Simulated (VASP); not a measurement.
RbH: equation of state with PBE

The system is RbH.

```
Rb H
1.0
     0.00000    3.01850    3.01850
     3.01850    0.00000    3.01850
     3.01850    3.01850    0.00000
Rb H
1 1
Direct
  0.00000 0.00000 0.00000
  0.50000 0.50000 0.50000
```

```
Program             : VASP 6.6.1
Task                : equation of state
Functional          : PBE
Potentials or basis : VASP PAW PBE potentials, release 64 (Rb_sv, H)
Cutoff              : 520 eV
k mesh              : 8 × 8 × 8
Occupations         : fermi-dirac, width 0.05 eV
Spin                : no spin polarisation
```

- Equilibrium volume: 27.74 Å³/atom
- Bulk modulus: 11.4 GPa
- Pressure derivative of the bulk modulus: 3.9

Energy against volume, from the lowest point:
```
volume (Å³/atom)  energy (meV/atom)
          25.852               5.05
          26.402               2.42
          26.953               0.76
          27.503               0.00
          28.053               0.05
          28.603               0.82
          29.153               2.27
```

All runs of the series together: 120 s on 1 thread of Intel(R) Xeon(R) Platinum 8488C (Sapphire Rapids) (shared host).

PBE usually gives volumes a little too large and moduli too small. Zero-point motion and thermal expansion aren't in these numbers.
